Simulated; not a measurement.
Input for the program (plane-wave DFT, PAW):

```yaml
crystal:
  lattice:
    - [0.0, 2.6142601011, 2.6142601011]
    - [2.6142601011, 0.0, 2.6142601011]
    - [2.6142601011, 2.6142601011, 0.0]
  atoms:
    - { symbol: Zr, position: [0.0, 0.0, 0.0] }
    - { symbol: S, position: [0.5, 0.5, 0.5] }
basis:
  ecutwfc: 420
kpoints:
  mp_grid: { grid: [14, 14, 14] }
  band_path:
    path:
      - [[0.0, 0.0, 0.0], [0.5, 0.0, 0.5], [0.625, 0.25, 0.625]]
      - [[0.375, 0.375, 0.75], [0.0, 0.0, 0.0], [0.5, 0.5, 0.5], [0.5, 0.25, 0.75], [0.5, 0.0, 0.5]]
    npoints: 14
hamiltonian:
  xc: pbesol
scf:
  occupations: { method: gaussian, width: 0.1 }
  n_extra_bands: 6
output:
  forces: true
  stress: true
  eigenvalues: true
  populations: true
  dos: { projected: true, de: 0.02, nscf_kmesh: { grid: [21, 21, 21] } }
  bader: true
  write_density: true
  write_potential: true
  elf: true
  volumetric_format: npy
```

Command:
```bash
dft run input.yaml --threads 1 --pin off --max-ram 2560MiB --backend cpu --events-out ev --progress --plain --runs-dir out
```

Method: DFT PBEsol, scalar-relativistic, plane waves, PAW.

Part of what the program printed, abridged (final results; tables in files aren't shown):

```
SCF 1 converged in 7 iterations: F = -5016.585220 eV  dr2 = 2.07e-9
SCF converged after 7 iterations
Free energy (F): -5016.585220 eV
Harris-Foulkes:  -5016.585220 eV  (|F-HF|=1.15e-9)
Internal energy: -5016.577669 eV  (E = F + TS)
E sigma→0 (E₀):  -5016.581445 eV
Entropy (-TS):   -0.007551 eV (-3.776 meV/atom)
Fermi energy:    14.682482 eV
--- Per-component energies (eV) ---
  E_band       = -70.529580
  E_kinetic    = 444.345553
  E_local      = -692.854744  (includes V_loc(G=0)·N_el)
  E_nonlocal   = 109.507572
  E_hartree    = 217.901477
  E_xc         = -258.833105
  E_vxc        = -280.805706  (∫ρ·V_xc dr)
  E_paw        = -3484.358993  (= ΣΔE_a)
  E_vpaw       = -86.525792  (= ΣTr[D̂ρ^β])
  E_aug_tail   = 0.000026  (compensation charges beyond the density's cutoff)
  E_ewald      = -1352.513125
  E_core_change = 0.227670  (= ΣΔE_core)
  E_smearing   = -0.007551  (= −TS)
--- Forces (eV/Å), atoms counted from 1 ---
  atom   1  Zr     0.00000000     0.00000000     0.00000000
  atom   2  S      0.00000000     0.00000000     0.00000000
--- Stress (GPa, compression-positive) ---
       -4.931438       0.000000       0.000000
        0.000000      -4.931438       0.000000
        0.000000       0.000000      -4.931438
  P = ⅓ Tr σ = -4.9314 GPa (-49.314 kbar)
--- Band table (eV; the first three rows and the last of 104) ---
  k-point 0: bands = ["-35.1858", "-13.1780", "-13.1780", "-13.1780", "-1.1930", "11.1743", "11.1743", "11.1743", "13.2859", "13.2859", "13.2859", "13.9695", "13.9695", "16.5738", "21.8065"]
  k-point 1: bands = ["-35.1844", "-13.1971", "-13.1796", "-13.1796", "-1.1258", "10.7624", "10.9012", "10.9012", "13.4072", "13.4072", "13.4482", "14.3245", "14.3245", "16.8789", "22.0295"]
  k-point 2: bands = ["-35.1806", "-13.2500", "-13.1841", "-13.1841", "-0.9332", "9.8880", "10.3497", "10.3497", "13.6994", "13.6994", "13.7160", "15.1846", "15.1846", "17.6513", "22.5651"]
  k-point 103: bands = ["-35.1490", "-13.3982", "-13.3597", "-13.3088", "-0.0271", "8.5974", "8.6332", "8.8838", "14.0772", "15.3080", "16.3983", "17.0995", "17.1224", "21.5914", "22.5798"]
--- Löwdin populations: 2 sites ---
  site symbol q [e]
     0     Zr     11.7333
     1      S      6.1177
  spilling = 0.008280 (of n_electrons = 18.000000)
--- Bader charges: 2 sites ---
  site symbol charge [e]  shift [e]
     0     Zr      1.5659     0.0012
     1      S     -1.5659     0.0012
  estimated error of the sums over rays = 6.0e-4 e
```

The calculation finished and met its thresholds.

It took 20 s on 1 thread of Arm Neoverse V1 (shared host), peak memory 0.34 GiB.